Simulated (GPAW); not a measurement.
# ZrN: relaxation of the atoms with PBE

The system is ZrN, a slab with vacuum.

```
CELL_PARAMETERS angstrom
3.23039 0.00000 0.00000
0.00000 3.23039 0.00000
0.00000 0.00000 15.00000
ATOMIC_POSITIONS crystal
Zr 0.50000 0.50000 0.50000
N 0.00000 0.00000 0.50000
```

The cell isn't the ideal one: the (1 0 0) slab of ZrN, cut from the database cell, not relaxed.

* Program: GPAW 26.7.0
* Task: relaxation of the atoms
* Functional: PBE
* Potentials or basis: GPAW PAW data sets (gpaw-data 1.2.1)
* Cutoff: 600 eV
* Basis: pw
* k mesh: 6 × 6 × 1
* Occupations: fermi-dirac, width 0.05 eV
* Spin: no spin polarisation
* Maxiter: 150
* Dipole layer: yes
* Optimizer: BFGS
* Fmax: 0.02 eV/Å
* Max steps: 60

| Property | Result |
| --- | --- |
| Band gap on the k mesh | none (metal or under the smearing width) |
| Dipole across the slab | 0.00 e·Å |
| Work function of the upper face | 3.66 eV |
| Work function of the lower face | 3.66 eV |

Final structure:
```
Zr N
1.0
     3.23039    0.00000    0.00000
     0.00000    3.23039    0.00000
     0.00000    0.00000   15.00000
Zr N
1 1
Direct
  0.50000 0.50000 0.50000
  0.00000 0.00000 0.50000
```

Levels at points of the mesh, in eV from the Fermi level:
```
           k point  band 6  band 7  band 8  band 9  band 10  band 11
(0.00, 0.00, 0.00)   -3.08   -1.69   -1.69   -1.61    -0.90     1.96
(0.50, 0.00, 0.00)   -5.70   -4.39   -3.82    0.45     2.34     2.99
(0.50, 0.50, 0.00)   -2.76   -2.76   -1.88   -0.29    -0.29     1.26
```

Wall time 13 s on 1 thread of Arm Neoverse V2, on a shared host, peak memory 0.2 GiB.

Caveat: the cutoff is short for stress and forces, so pressures can be off by a GPa or more; these data sets are soft for forces on short bonds; the relaxation stopped at its first step, so nothing moved; the real-space grid changes only in steps as the cell moves.
